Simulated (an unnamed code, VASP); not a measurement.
## EuS in VASP and in the unnamed code

```
CELL_PARAMETERS angstrom
0.00000 2.97850 2.97850
2.97850 0.00000 2.97850
2.97850 2.97850 0.00000
ATOMIC_POSITIONS crystal
Eu 0.00000 0.00000 0.00000
S 0.50000 0.50000 0.50000
```

Alike in both runs: task relaxation of cell and atoms; functional revPBE; k mesh 8 × 8 × 8; occupations fermi-dirac, width 0.05 eV; collinear spin, ferromagnetic start.

|  | VASP | unnamed code |
| --- | --- | --- |
| version | VASP 6.6.1 | unnamed code |
| potentials or method | VASP PAW PBE potentials, release 64 (Eu, S) | unnamed-code PAW |
| plane-wave cutoff (eV) | 600 | 420 |
| valence electrons in the cell | 23 | 23 |

```csv
,VASP,unnamed code,unnamed code less VASP
net moment per atom (μB),3.49,3.49,+0.002
size of the moment on the site where the two differ most (μB),6.58,6.76,+0.173
relaxed volume (Å³/atom),25.75,25.95,+0.201
relaxed cell length with the largest relative difference (Å),4.176,4.187,+0.0109
energy change over the relaxation (meV/atom),-2,-1,+1.0
```

Site moments also hang on the region over which each program counts them.

Caveats: spin-orbit coupling is left out, which moves the levels of the heavy elements; a cell with one magnetic atom can't hold antiferromagnetic order, which such compounds often take; without U or exact exchange the f levels are misplaced, which can close gaps and shift moments and volumes; the PAW data sets were made with another functional, which shifts forces and pressure a little (VASP); the plane-wave basis is chosen anew once the cell has moved, so the energies of steps on either side of that aren't comparable (unnamed code); the PAW data sets come from PBE, with cores solved anew for the run's functional, which leaves a small shift of forces and pressure (unnamed code). With open d or f shells a metallic result of revPBE can be an artefact of self-interaction; +U or a hybrid may open a gap. The state reached can hang on the start; a lower one may exist.

How long it took:

|  | VASP | unnamed code |
| --- | --- | --- |
| wall time | not given | 6.5 s |
| run on | 1 core | 2 threads |
| processor | AMD EPYC 9R45 (Zen 5) | Intel Xeon Platinum 8488C (Sapphire Rapids) |
| launch command | `mpirun -np 1 vasp_std > vasp.out` | `dft run input.yaml --threads 2 --pin off --max-ram 5632MiB --backend cpu --events-out ev --progress --plain --runs-dir out` |

Each run was timed once on a host shared with other jobs, which can slow it. The unnamed code's time covers its whole relaxation, of 4 steps. The unnamed code was a development build.
